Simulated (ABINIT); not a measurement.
Mn2B: single point with PBE

Mn2B:

```
CELL_PARAMETERS angstrom
-2.57400 2.57400 2.10400
2.57400 -2.57400 2.10400
2.57400 2.57400 -2.10400
ATOMIC_POSITIONS crystal
Mn 0.83700 0.66300 0.50000
Mn 0.33700 0.83700 0.17400
Mn 0.16300 0.33700 0.50000
Mn 0.66300 0.16300 0.82600
B 0.75000 0.75000 0.00000
B 0.25000 0.25000 0.00000
```

```json
{
  "Program": "ABINIT 10.8.3 (patched build)",
  "Task": "single point",
  "Functional": "PBE",
  "Potentials or basis": "JTH PAW PBE v2.0",
  "Cutoff": "707 eV",
  "k mesh": "8 × 8 × 8",
  "Occupations": "fermi-dirac, width 0.05 eV",
  "Spin": "collinear spin, ferromagnetic start",
  "Starting moments": "[4.0, 4.0, 4.0, 4.0, 0.0, 0.0] μB"
}
```

* Pressure: -15.5 GPa
* Largest force: 0.241 eV/Å
* Band gap on the k mesh: none (metal or under the smearing width)
* Net moment: 0.00 μB per cell
* Valence electrons inside the program's atomic spheres: Mn 13.36; B 1.76

Forces in eV/Å, atoms in the order of the input:
```
Mn  -0.170  0.170  0.000
Mn   0.170  0.170  0.000
Mn   0.170 -0.170  0.000
Mn  -0.170 -0.170  0.000
B    0.000  0.000  0.000
B    0.000  0.000  0.000
```

Stress tensor (GPa, compression positive):
```
-15.96   0.00   0.00
  0.00 -15.96   0.00
  0.00   0.00 -14.53
```

Levels at points of the mesh, in eV from the Fermi level:
Spin up:
```csv
k point,band 30,band 31,band 32,band 33,band 34,band 35,band 36,band 37
"(0.00, 0.00, 0.00)",-0.93,-0.88,-0.55,-0.55,0.02,0.40,0.40,0.98
"(0.50, 0.00, 0.00)",-1.72,-0.53,-0.53,0.29,0.29,0.45,0.45,0.70
"(0.50, 0.50, 0.00)",-1.11,-0.94,-0.48,-0.41,-0.13,0.53,0.76,1.08
"(0.50, 0.50, 0.50)",-1.69,-1.07,-0.82,-0.38,-0.38,0.40,0.85,0.85
```
Spin down:
```tsv
k point	band 30	band 31	band 32	band 33	band 34	band 35	band 36	band 37
(0.00, 0.00, 0.00)	-0.93	-0.88	-0.55	-0.55	0.02	0.40	0.40	0.98
(0.50, 0.00, 0.00)	-1.72	-0.53	-0.53	0.29	0.29	0.45	0.45	0.70
(0.50, 0.50, 0.00)	-1.11	-0.94	-0.48	-0.41	-0.13	0.53	0.76	1.08
(0.50, 0.50, 0.50)	-1.69	-1.07	-0.82	-0.38	-0.38	0.40	0.85	0.85
```

Run time: 5.7 min on 4 MPI ranks on Arm Neoverse V2, with other jobs on the host, peak memory 0.92 GiB a rank.

Caveat: the starting moments collapsed, and a magnetic state may lie lower; so large a pressure means that the cell lies far from this level's equilibrium, or that cutoff or potentials fall short.
